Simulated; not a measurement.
Wanted: the native input for a run.

* Task: dielectric tensor
* Functional: PBEsol
* Potentials or basis: all-electron PAW datasets made for the crystal
* Cutoff: 270 eV (chosen from the basis error)
* k mesh: 7 × 7 × 4
* Occupations: fixed
* Spin: no spin polarisation

Crystal: Cd2SeS.

```
Cd Se S
1.0
     4.29765    0.00000    0.00000
    -2.14883    3.72188    0.00000
     0.00000    0.00000    7.00787
Cd Se S
2 1 1
Direct
  0.33333 0.66667 0.00964
  0.00000 0.00000 0.49023
  0.33333 0.66667 0.62575
  0.00000 0.00000 0.12238
```

The cell comes from a database or a generator and needn't be the stable form of this composition.

One way to write it, as run:

input.yaml

```yaml
crystal:
  lattice:
    - [4.2976524075, 0.0, 0.0]
    - [-2.1488262038, 3.7218761616, 0.0]
    - [0.0, 0.0, 7.0078730001]
  atoms:
    - { symbol: Cd, position: [0.3333333333, 0.6666666667, 0.009644] }
    - { symbol: Cd, position: [0.0, 0.0, 0.490227] }
    - { symbol: Se, position: [0.3333333333, 0.6666666667, 0.625746] }
    - { symbol: S, position: [0.0, 0.0, 0.122382] }
kpoints:
  mp_grid: { grid: [7, 7, 4] }
scf:
  occupations: { method: fixed }
hamiltonian:
  xc: pbesol
  pseudopotentials: { kind: all_electron, datasets: crystal }
output: {}
dielectric: {}
```

Potentials or basis: all-electron PAW datasets made for the crystal.

Launch:

```console
$ dft run input.yaml --threads 2 --pin off --max-ram 8192MiB --backend cpu --events-out ev --progress --plain --runs-dir out
```

Results of the run:

| Property | Result |
| --- | --- |
| Band gap on the k mesh | 0.56 eV, direct |
| Electronic dielectric tensor (diagonal) | 7.06, 7.06, 7.08 |
| Born charges (mean of the diagonal) | Cd +2.27, +2.24; Se -2.16; S -2.36 e |

Caveat: the gap is small at this level, which inflates the dielectric constant.

Wall time 3.1 min on 2 threads of Arm Neoverse V2, with other jobs on the host, peak memory 2.1 GiB.
